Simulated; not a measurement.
A run of the program is set up as follows.

input.yaml

```yaml
crystal:
  lattice:
    - [2.842, 0.0, 0.0]
    - [0.0, 2.842, 0.0]
    - [0.0, 0.0, 3.809]
  atoms:
    - { symbol: Rh, position: [0.5, 0.5, 0.5] }
    - { symbol: Nb, position: [0.0, 0.0, 0.0] }
hamiltonian:
  xc: pbe
  pseudopotentials: { kind: paw }
kpoints:
  mp_grid: { grid: [9, 9, 7] }
scf:
  occupations: { method: gaussian, width: 0.02 }
output:
  forces: true
  stress: true
  eigenvalues: true
```

Potentials or basis: built-in PAW.

Run with:

```sh
$ dft run input.yaml --threads 2 --pin off --max-ram 5632MiB --backend cpu --events-out ev --progress --plain --runs-dir out
```

Predict the pressure.

7.2 GPa.

Stress tensor (GPa, compression positive):
```
5.88 0.00 0.00
0.00 5.88 0.00
0.00 0.00 9.99
```

A run of the PBE single point behind this (2 atoms in its input) took 0.99 s of wall time on 2 threads of Arm Neoverse V1, with a peak memory of 0.31 GiB. The host was shared, and the program was a development build.
